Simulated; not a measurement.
## TiAu under changes of volume

One of the cells (17.940 Å³/atom); the others are scaled copies at fixed shape and fractional positions:

```
Au Ti
1.0
     3.00625    0.00000    0.00000
    -1.50313    2.60349    0.00000
     0.00000    0.00000    4.58418
Au Ti
1 1
Direct
  0.33333 0.66667 0.50000
  0.00000 0.00000 0.00000
```

Measurements of this composition are mostly on another form, of space group No. 51.

* Program: an electronic-structure code
* Functional: PBE0
* Potentials or basis: built-in PAW
* Cutoff: 420 eV (not typed: the program's choice for these potentials)
* k mesh: 6 × 6 × 4
* Occupations: fermi-dirac, width 0.05 eV
* Spin: no spin polarisation

| volume (Å³/atom) | energy over the lowest point (meV/atom) | pressure (GPa) |
| --- | --- | --- |
| 17.236 | 0.00 | -1.1 |
| 17.588 | 5.40 | -3.8 |
| 17.940 | ? | ? |
| 18.291 | 32.40 | -8.3 |
| 18.643 | 52.80 | -10.2 |

What does the run at 17.940 Å³/atom give?

Energy over the lowest point 16.39 meV/atom; pressure -6.2 GPa.

Worked out: A Birch-Murnaghan fit of order 2 (a polynomial in V^(-2/3)) to the other rows has its minimum at 17.09 Å³/atom, just outside them, with B0 = V·E''(V) = 141 GPa at fixed shape and positions, which overstates the stiffness. It gives 16.43 meV/atom at 17.940 Å³/atom, against the run's 16.39, and -dE/dV = -6.2 GPa, against -6.2.

Energies are extrapolated to zero smearing.

Caveats: all runs use coarse meshes; the PAW data sets come from PBE, with cores solved anew for the run's functional, which leaves a small shift of forces and pressure; the thresholds are loose for stress.

Run times: 5 timed runs behind this (PBE0 single point; inputs of 2 atoms) took 94 s to 4.9 min of wall time each (median 3.2 min), on 2 threads of Intel Xeon at 2.5 GHz (Skylake/Cascade Lake). Launch command: `dft run input.yaml --threads 2 --pin off --max-ram 5632MiB --backend cpu --events-out ev --progress --plain --runs-dir out`. The hosts were shared, and the program was a development build.
